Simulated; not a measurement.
Write the native input for the program that does the following.

- Task: band structure
- Functional: PBEsol
- Potentials or basis: all-electron LAPW, relativistic spinors
- Cutoff: 145 eV (chosen from the basis error)
- Basis error allowed: 0.001 eV/atom
- k mesh: 5 × 5 × 5
- Occupations: fermi-dirac, width 0.05 eV
- Spin: spin-orbit coupling, no magnetisation

TlCl:

```
Tl Cl
1.0
     3.83400    0.00000    0.00000
     0.00000    3.83400    0.00000
     0.00000    0.00000    3.83400
Tl Cl
1 1
Cartesian
  0.0000 0.0000 0.0000
  1.9170 1.9170 1.9170
```

One way to write it, as run:

input.yaml

```yaml
crystal:
  lattice:
    - [3.834, 0.0, 0.0]
    - [0.0, 3.834, 0.0]
    - [0.0, 0.0, 3.834]
  atoms:
    - { symbol: Tl, position: [0.0, 0.0, 0.0] }
    - { symbol: Cl, position: [0.5, 0.5, 0.5] }
kpoints:
  mp_grid: { grid: [5, 5, 5] }
  band_path:
    path:
      - [0.0, 0.0, 0.0]
      - [0.0, 0.5, 0.0]
      - [0.5, 0.5, 0.0]
      - [0.0, 0.0, 0.0]
      - [0.5, 0.5, 0.5]
      - [0.0, 0.5, 0.0]
    npoints: 10
scf:
  occupations: { method: fermi_dirac, width: 0.05 }
hamiltonian:
  xc: pbesol
  pseudopotentials: { kind: all_electron, lapw: { basis_error: 0.001 } }
magnetization:
  noncollinear: true
  spin_orbit: true
output:
  forces: true
  stress: true
  eigenvalues: true
```

Potentials or basis: all-electron LAPW, relativistic spinors.

Launch:

```console
$ dft run input.yaml --threads 1 --pin off --max-ram 3072MiB --backend cpu --events-out ev --progress --plain --runs-dir out
```

Results of the run:

```json
{
 "Pressure": "-1.6 GPa",
 "Band gap along the path": "1.48 eV, indirect (least direct gap 1.76 eV)"
}
```

Wall time 23 s on 1 thread of Intel(R) Xeon(R) 6975P-C (Granite Rapids), with other jobs on the host, peak memory 0.44 GiB.
